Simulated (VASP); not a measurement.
TiRh under changes of volume

One of the cells (15.418 Å³/atom); the others are scaled copies at fixed shape and fractional positions:

```xyz
2
Lattice="3.1358 0.0000 0.0000 0.0000 3.1358 0.0000 0.0000 0.0000 3.1358" Properties=species:S:1:pos:R:3 pbc="T T T"
Rh    0.0000    0.0000    0.0000
Ti    1.5679    1.5679    1.5679
```

The cell comes from a database or a generator and needn't be the stable form of this composition.

- Program: VASP 6.6.1
- Functional: PBE
- Potentials or basis: VASP PAW PBE potentials, release 64 (Rh_pv, Ti_sv)
- Cutoff: 520 eV
- k mesh: 9 × 9 × 9
- Occupations: fermi-dirac, width 0.05 eV
- Spin: no spin polarisation

| volume (Å³/atom) | energy over the lowest point (meV/atom) | pressure (GPa) |
| --- | --- | --- |
| 14.209 | 28.14 | 12.1 |
| 14.511 | 9.75 | 7.3 |
| 14.813 | 0.00 | 3.0 |
| 15.418 | ? | ? |
| 15.720 | 14.17 | -7.5 |
| 16.023 | 30.93 | -10.3 |

Question: What does the run at 15.418 Å³/atom give?

Answer: Energy over the lowest point 2.99 meV/atom; pressure -4.4 GPa.

Worked out: A Birch-Murnaghan fit of order 3 (a polynomial in V^(-2/3)) to the other rows has its minimum at 15.05 Å³/atom with B0 = V·E''(V) = 188 GPa and B' = 4.6. It gives 3.00 meV/atom at 15.418 Å³/atom, against the run's 2.99, and -dE/dV = -4.3 GPa, against -4.4.

Energies are extrapolated to zero smearing.

Time and hardware: 6 timed runs behind this (PBE equation of state; inputs of 2 atoms) took 18 to 19 s of wall time each (median 19 s), on one MPI rank of Intel Xeon Platinum 8559C (Emerald Rapids). Launch command: `mpirun -np 1 vasp_std > vasp.out`. The hosts were shared, so the times are rough.
